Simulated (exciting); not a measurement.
# InRh (Pm-3m) in exciting: a series of runs

Aim: see how the results for InRh move with the level of theory and the settings. Levels: LDA+TS, mPWPW91, B86bPBE. Tasks: band structure, optical spectrum, real-space fields.

Program: exciting sodium. These are calculated values, not measurements. Logs are shortened: lines on timing, memory, paths and dates and some standing lists are left out, and cuts for length are marked.

### Step 1. The crystal as given

It takes space group Pm-3m (No. 221, cubic). Conventional cell: a = 3.196 Å, b = 3.196 Å, c = 3.196 Å, α = 90.00°, β = 90.00°, γ = 90.00°. In (site symmetry m-3m) has 8 Rh at 2.77 Å as nearest neighbours. Rh (site symmetry m-3m) has 8 In at 2.77 Å as nearest neighbours.

### Step 2. Band structure, LDA+TS, spin-orbit coupling, no magnetisation (volume scaled by 0.96)

Contents of input.xml:

```xml
<input>
  <title>InRh</title>
  <structure speciespath="./" tshift="false">
    <crystal scale="5.9579389491">
      <basevect>0.999999999995 0.000000000000 0.000000000000</basevect>
      <basevect>0.000000000000 0.999999999995 0.000000000000</basevect>
      <basevect>0.000000000000 0.000000000000 0.999999999995</basevect>
    </crystal>
    <species speciesfile="In.xml" rmt="2.3">
      <atom coord="0.500000000000 0.500000000000 0.500000000000"/>
    </species>
    <species speciesfile="Rh.xml" rmt="2.3">
      <atom coord="0.000000000000 0.000000000000 0.000000000000"/>
    </species>
  </structure>
  <groundstate do="fromscratch" ngridk="8 8 8" rgkmax="8" gmaxvr="14" lmaxapw="10" lmaxmat="10" lmaxvr="8" xctype="LDA_PW" stype="Fermi Dirac" swidth="0.00183747" nempty="50" ValenceRelativity="iora*" epsengy="1e-05" epspot="1e-05" maxscl="60" outputlevel="normal">
    <spin spinorb="true"/>
  </groundstate>
  <properties>
    <bandstructure>
      <plot1d>
        <path steps="80">
          <point coord="0 0 0" label="G"/>
          <point coord="0 0.5 0" label="X"/>
          <point coord="0.5 0.5 0" label="M"/>
          <point coord="0 0 0" label="G"/>
          <point coord="0.5 0.5 0.5" label="R"/>
          <point coord="0 0.5 0" label="X" breakafter="true"/>
          <point coord="0.5 0.5 0" label="M"/>
          <point coord="0.5 0.5 0.5" label="R"/>
        </path>
      </plot1d>
    </bandstructure>
    <TSvdW/>
  </properties>
</input>
```

Potentials or basis: all-electron LAPW+lo, shipped species files, valence relativity iora*.

Launch:

```sh
OMP_NUM_THREADS=1 exciting_smp
```

INFO.OUT:

```text
================================================================================
EXCITING SODIUM started
[... 10 lines left out ...]

 Lattice vectors (cartesian) :
      5.9579389491      0.0000000000      0.0000000000
      0.0000000000      5.9579389491      0.0000000000
      0.0000000000      0.0000000000      5.9579389491

 Reciprocal lattice vectors (cartesian) :
      1.0545904147      0.0000000000      0.0000000000
      0.0000000000      1.0545904147      0.0000000000
      0.0000000000      0.0000000000      1.0545904147

 Unit cell volume                           :     211.4891764641
 Brillouin zone volume                      :       1.1728742699

 Species :    1 (In)
     parameters loaded from                 :    In.xml
     name                                   :    indium
     nuclear charge                         :     -49.00000000
     electronic charge                      :      49.00000000
     atomic mass                            :  209300.41010000
     muffin-tin radius                      :       2.30000000
     # of radial points in muffin-tin       :     400

     atomic positions (lattice) :
       1 :   0.50000000  0.50000000  0.50000000

 Species :    2 (Rh)
     parameters loaded from                 :    Rh.xml
     name                                   :    rhodium
     nuclear charge                         :     -45.00000000
     electronic charge                      :      45.00000000
     atomic mass                            :  187585.25100000
     muffin-tin radius                      :       2.30000000
     # of radial points in muffin-tin       :     400

     atomic positions (lattice) :
       1 :   0.00000000  0.00000000  0.00000000

 Total number of atoms per unit cell        :       2

 Spin treatment                             :    spin-polarised
 Spin-orbit coupling is included
 Global magnetic field (cartesian) :        0.00000000   0.00000000   0.00000000
 non-collinear magnetisation

 Number of Bravais lattice symmetries       :      48
 Number of crystal symmetries               :      48

 k-point grid                               :       8    8    8
 Total number of k-points                   :      35
 k-point set is reduced with crystal symmetries

 R^MT_min * |G+k|_max (rgkmax)              :       8.00000000
 Species with R^MT_min                      :       1 (In)
 Maximum |G+k| for APW functions            :       3.47826087
 Maximum |G| for potential and density      :      14.00000000

 G-vector grid sizes                        :      27    27    27
 Total number of G-vectors                  :    9795

 Maximum angular momentum used for
     APW functions                          :      10
     computing H and O matrix elements      :      10
     potential and density                  :       8
     inner part of muffin-tin               :       2

 Total nuclear charge                       :     -94.00000000
 Total electronic charge                    :      94.00000000
 Total core charge                          :      58.00000000
 Total valence charge                       :      36.00000000

 Number of empty states                     :      50
 Total number of valence states             :     138

 Maximum Hamiltonian size                   :     190
 Maximum number of plane-waves              :     160
 Total number of local-orbitals             :      30

 Exchange-correlation type                  :       3
     Perdew-Wang, Phys. Rev. B 45, 13244 (1992)

 Smearing scheme                            :    Fermi-Dirac
 Smearing width                             :       0.00183747

 Using multisecant Broyden potential mixing
[... 16 lines left out ...]
+ SCF iteration number :    1                                                  +
++++++++++++++++++++++++++++++++++++++++++++++++++++++++++++++++++++++++++++++++
 Total energy                               :    -10644.55050711
 _______________________________________________________________
 Fermi energy                               :         0.43789506
 Kinetic energy                             :     11164.26737490
 Coulomb energy                             :    -21519.83534757
 Exchange energy                            :      -280.04634041
 Correlation energy                         :        -8.93619403
 No external B-field energy in total energy

 DOS at Fermi energy (states/Ha/cell)       :        38.09326293

 Electron charges :
     core                                   :        58.00000000
     core leakage                           :         0.00074875
     valence                                :        36.00000000
     interstitial                           :         4.06623143
     charge in muffin-tin spheres :
                  atom     1    In          :        46.73954856
                  atom     2    Rh          :        43.19422001
     total charge in muffin-tins            :        89.93376857
     total charge                           :        94.00000000

 Moments :
     interstitial                 :     0.00000000     0.00000000     0.00000000
     moment in muffin-tin spheres :
         atom     1    In         :     0.00000000     0.00000000    -0.00000000
         atom     2    Rh         :     0.00000000     0.00000000    -0.00000000
     total moment in muffin-tins  :     0.00000000     0.00000000    -0.00000000
     total moment                 :     0.00000000     0.00000000    -0.00000000

++++++++++++++++++++++++++++++++++++++++++++++++++++++++++++++++++++++++++++++++
+ SCF iteration number :    2                                                  +
++++++++++++++++++++++++++++++++++++++++++++++++++++++++++++++++++++++++++++++++
 Total energy                               :    -10652.96831375
 _______________________________________________________________
 Fermi energy                               :         0.42172042
 Kinetic energy                             :     11159.49685861
 Coulomb energy                             :    -21523.27225964
 Exchange energy                            :      -280.25126453
 Correlation energy                         :        -8.94164819
 No external B-field energy in total energy
[... 433 lines left out ...]
++++++++++++++++++++++++++++++++++++++++++++++++++++++++++++++++++++++++++++++++
+ SCF iteration number :   14                                                  +
++++++++++++++++++++++++++++++++++++++++++++++++++++++++++++++++++++++++++++++++
 Total energy                               :    -10658.83695206
 _______________________________________________________________
 Fermi energy                               :         0.40083833
 Kinetic energy                             :     11155.13816611
 Coulomb energy                             :    -21524.69079330
 Exchange energy                            :      -280.34028458
 Correlation energy                         :        -8.94404029
 No external B-field energy in total energy

 DOS at Fermi energy (states/Ha/cell)       :        37.11027598

 Electron charges :
     core                                   :        58.00000000
     core leakage                           :         0.00071867
     valence                                :        36.00000000
     interstitial                           :         3.91488633
     charge in muffin-tin spheres :
                  atom     1    In          :        46.79755289
                  atom     2    Rh          :        43.28756078
     total charge in muffin-tins            :        90.08511367
     total charge                           :        94.00000000

 Moments :
     interstitial                 :     0.00000000    -0.00000000    -0.00000000
     moment in muffin-tin spheres :
         atom     1    In         :     0.00000000     0.00000000    -0.00000000
         atom     2    Rh         :     0.00000000     0.00000000     0.00000000
     total moment in muffin-tins  :     0.00000000     0.00000000     0.00000000
     total moment                 :     0.00000000    -0.00000000    -0.00000000

 RMS change in effective potential (target) :  0.972977E-08  ( 0.100000E-04)
 Absolute change in total energy   (target) :  0.192153E-05  ( 0.100000E-04)
 Charge distance                   (target) :  0.309871E-08  ( 0.100000E-04)

++++++++++++++++++++++++++++++++++++++++++++++++++++++++++++++++++++++++++++++++
| Convergency criteria checked for the last 2 iterations                       +
| Convergence targets achieved. Performing final SCF iteration                 +
++++++++++++++++++++++++++++++++++++++++++++++++++++++++++++++++++++++++++++++++
 Total energy                               :    -10658.83694891
 _______________________________________________________________
 Fermi energy                               :         0.40083833
 Kinetic energy                             :     11155.13816744
 Coulomb energy                             :    -21524.69079161
 Exchange energy                            :      -280.34028445
 Correlation energy                         :        -8.94404029
 No external B-field energy in total energy

 DOS at Fermi energy (states/Ha/cell)       :        37.11026188

 Electron charges :
     core                                   :        58.00000000
     core leakage                           :         0.00071867
     valence                                :        36.00000000
     interstitial                           :         3.91488644
     charge in muffin-tin spheres :
                  atom     1    In          :        46.79755295
                  atom     2    Rh          :        43.28756061
     total charge in muffin-tins            :        90.08511356
     total charge                           :        94.00000000

 Moments :
     interstitial                 :    -0.00000000    -0.00000000    -0.00000000
     moment in muffin-tin spheres :
         atom     1    In         :     0.00000000     0.00000000    -0.00000000
         atom     2    Rh         :     0.00000000     0.00000000     0.00000000
     total moment in muffin-tins  :     0.00000000     0.00000000    -0.00000000
     total moment                 :    -0.00000000    -0.00000000    -0.00000000

++++++++++++++++++++++++++++++++++++++++++++++++++++++++++++++++++++++++++++++++
[... 7 lines left out ...]

--------------------------------------------------------------------------------
- CAUTION! Warnings have been written in file WARNING.OUT !                    -
--------------------------------------------------------------------------------
================================================================================
| EXCITING SODIUM stopped                                                      =
================================================================================
```

It took 3.3 min on 1 thread of Arm Neoverse V1, shared host; peak memory 0.15 GiB.

What came out:

| Item | Value |
| --- | --- |
| Band gap on the k mesh | none (metal or under the smearing width) |
| All electrons inside the program's atomic spheres | In 46.80; Rh 43.29 (radii In 2.3, Rh 2.3 bohr) |
| Dispersion energy per atom | -0.734 eV |

Levels at the corners of the path, in eV from the Fermi level:
```csv
point,band 33,band 34,band 35,band 36,band 37,band 38,band 39,band 40
Γ,-1.39,-1.39,-1.13,-1.13,4.06,4.06,4.85,4.85
X,-2.73,-2.73,-1.45,-1.45,0.02,0.02,10.37,10.37
M,-1.95,-1.95,-1.84,-1.84,-0.58,-0.58,3.11,3.11
Γ,-1.39,-1.39,-1.13,-1.13,4.06,4.06,4.85,4.85
R,-0.52,-0.52,0.22,0.22,4.16,4.16,4.54,4.54
X,-2.73,-2.73,-1.45,-1.45,0.02,0.02,10.37,10.37
M,-1.95,-1.95,-1.84,-1.84,-0.58,-0.58,3.11,3.11
R,-0.52,-0.52,0.22,0.22,4.16,4.16,4.54,4.54
```

Caveat: total energies with spin-orbit coupling aren't reliable in this program, so none is listed and the log's shouldn't be used; the dispersion energy is computed afterwards and isn't part of the total energy.

### Step 3. Optical spectrum, mPWPW91

Contents of input.xml:

```xml
<input>
  <title>InRh</title>
  <structure speciespath="./" tshift="false" cartesian="true">
    <crystal scale="1.88972612463">
      <basevect>3.196000000000 0.000000000000 0.000000000000</basevect>
      <basevect>0.000000000000 3.196000000000 0.000000000000</basevect>
      <basevect>0.000000000000 0.000000000000 3.196000000000</basevect>
    </crystal>
    <species speciesfile="In.xml" rmt="2.3">
      <atom coord="3.019782347152 3.019782347152 3.019782347152"/>
    </species>
    <species speciesfile="Rh.xml" rmt="2.3">
      <atom coord="0.000000000000 0.000000000000 0.000000000000"/>
    </species>
  </structure>
  <groundstate do="fromscratch" ngridk="8 8 8" rgkmax="8" gmaxvr="14" lmaxapw="10" lmaxmat="10" lmaxvr="8" stype="Methfessel-Paxton 1" swidth="0.00183747" nempty="2" ValenceRelativity="iora*" epsengy="1e-05" epspot="1e-05" maxscl="60" outputlevel="normal" vkloff="0.5 0.5 0.5" deband="0.005">
    <libxc exchange="XC_GGA_X_MPW91" correlation="XC_GGA_C_PW91"/>
  </groundstate>
  <properties>
    <momentummatrix/>
    <dielmat intraband="false" scissor="0.036749" wmax="0.5" wgrid="200" swidth="0.02" tevout="true">
      <epscomp>1 1</epscomp>
      <epscomp>2 2</epscomp>
      <epscomp>3 3</epscomp>
    </dielmat>
  </properties>
</input>
```

Potentials or basis: all-electron LAPW+lo, shipped species files, valence relativity iora*.

Launch:

```sh
OMP_NUM_THREADS=1 exciting_smp
```

INFO.OUT:

```text
================================================================================
EXCITING SODIUM started
[... 10 lines left out ...]

 Lattice vectors (cartesian) :
      6.0395646943      0.0000000000      0.0000000000
      0.0000000000      6.0395646943      0.0000000000
      0.0000000000      0.0000000000      6.0395646943

 Reciprocal lattice vectors (cartesian) :
      1.0403374457      0.0000000000      0.0000000000
      0.0000000000      1.0403374457      0.0000000000
      0.0000000000      0.0000000000      1.0403374457

[... 506 lines left out ...]
++++++++++++++++++++++++++++++++++++++++++++++++++++++++++++++++++++++++++++++++
 Total energy                               :    -10670.41598549
 _______________________________________________________________
 Fermi energy                               :         0.38814174
 Kinetic energy                             :     11170.49277881
 Coulomb energy                             :    -21539.88255472
 Exchange energy                            :      -295.56383765
 Correlation energy                         :        -5.46237193

 DOS at Fermi energy (states/Ha/cell)       :        39.09186574

 Electron charges :
     core                                   :        58.00000000
     core leakage                           :         0.00069907
     valence                                :        36.00000000
     interstitial                           :         3.99305424
     charge in muffin-tin spheres :
                  atom     1    In          :        46.74732295
                  atom     2    Rh          :        43.25962281
     total charge in muffin-tins            :        90.00694576
     total charge                           :        94.00000000

++++++++++++++++++++++++++++++++++++++++++++++++++++++++++++++++++++++++++++++++
[... 7 lines left out ...]

--------------------------------------------------------------------------------
- CAUTION! Warnings have been written in file WARNING.OUT !                    -
--------------------------------------------------------------------------------
================================================================================
| EXCITING SODIUM stopped                                                      =
================================================================================
```

Run time: 39 s. Hardware: 1 thread of Arm Neoverse V1, shared host; peak memory 0.38 GiB.

The run converged, but some of its settings lie outside the range that counts as converged (typed here: deband = 0.005; nempty = 2), so its numbers aren't taken as properties of the crystal.

Results:

```yaml
All_electrons_inside_the_program's_atomic_spheres: In 46.75; Rh 43.26 (radii In 2.3, Rh 2.3 bohr)
```

Caveat: the intraband (Drude) term of the metal is left out; the scissor shift is a trial value, not fitted to this crystal; spectra need much finer meshes, so this one isn't converged; independent-particle spectra lack excitons.

(Part 1 of 2 ends here.)
